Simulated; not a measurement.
**Comparing structures of Mg2Ge**

Level of theory: DFT PBE, scalar-relativistic, plane waves, PAW. All cells share a 420 eV cutoff and Γ-centred k meshes spaced at most 0.3 Å⁻¹ (0.19 for metals, 2π included).

Temperature and zero-point effects are left out. Only the structures computed here compete, so a lower one can exist. The k mesh leaves about 4 meV/atom of noise in metals.  Against the elements the lowest lies at -0.28 eV/atom.

4 of the 4 relaxed structures, chosen for unlike contacts. Contacts of a pair count up to 1.25 times its shortest distance.

| cell | type or group | contacts | shortest Mg–Ge (Å) | V (Å³/atom) | gap on mesh (eV) | ΔE (meV/atom) |
| --- | --- | --- | --- | --- | --- | --- |
| A | I4_1/amd | Mg: 7 Mg + 4 Ge; Ge: 8 Mg + 4 Ge | 2.93 | 21.62 | 0.00 | 266 |
| B | Fe2P | Mg: 9 Mg + 4.5 Ge; Ge: 9 Mg | 2.70 | 20.42 | 0.00 | 58 |
| C | fluorite | Mg: 6 Mg + 4 Ge; Ge: 8 Mg | 2.78 | 22.07 | 0.17 | 0 |
| D | Ni2In | Mg: 7 Mg + 5.5 Ge; Ge: 11 Mg | 2.74 | 19.82 | 0.00 | 154 |

Task: With H = E + PV at fixed volumes, which structure takes over first under pressure?

Result: Enthalpies over C in meV/atom, with 1 GPa Å³ = 6.24 meV:

```
P (GPa)    B    D    A
      0   58  154  266
      3   27  112  257
      9  -35   28  241
```

B (Fe2P) crosses zero first, at 58 / (6.24 × 1.65) = 5.6 GPa. This holds only while the pressure stays small beside the bulk moduli; compression, and phases that weren't computed, would shift it.

Time and hardware: 10 of the runs behind this (inputs of 2 to 9 atoms) took 1.4 s to 13 min of wall time each (median 23 s), on one thread of various Arm Neoverse and Intel Xeon processors (where recorded). Launch command of the longest: `dft run input.yaml --threads 1 --pin off --max-ram 2560MiB --backend cpu --events-out ev --progress --plain --runs-dir out`. Some hosts were shared with other jobs. The program was a development build.
